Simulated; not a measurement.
CuCl, 4 atoms in the cell. The structure is hexagonal, space group P6_3mc (No. 186). The conventional cell has a = 3.910 Å, b = 3.910 Å, c = 6.420 Å, α = 90.00°, β = 90.00°, γ = 120.00°. Around Cu (site symmetry 3m) lie 4 Cl at 2.38 to 2.47 Å. Cl (site symmetry 3m) has 4 Cu at 2.38 to 2.47 Å as nearest neighbours. 

| Property | Result |
| --- | --- |
| Program | unnamed code |
| Task | band structure |
| Functional | r2SCAN50 |
| Potentials or basis | built-in PAW |
| Cutoff | 500 eV (not typed: the program's choice for these potentials) |
| k mesh | 4 × 4 × 2 |
| Occupations | fermi-dirac, width 0.05 eV |
| Spin | no spin polarisation |
| Path | [["G", "M", "K", "G", "A", "L", "H", "A"], ["L", "M"], ["K", "H"]] |
| Points for each segment of the path | 4 |

Hardware: 1 × NVIDIA H100 80GB HBM3 with 2 threads of AMD EPYC 7R13 Processor (Zen 3), on a shared host.

Question: How long does it take, and how much memory?

Answer: It took 34 s on 1 × NVIDIA H100 80GB HBM3 with 2 threads of AMD EPYC 7R13 Processor (Zen 3), on a shared host, peak memory 1.8 GiB. Counts: scf iterations 27, plane waves 2177, k points 8, bands 36.
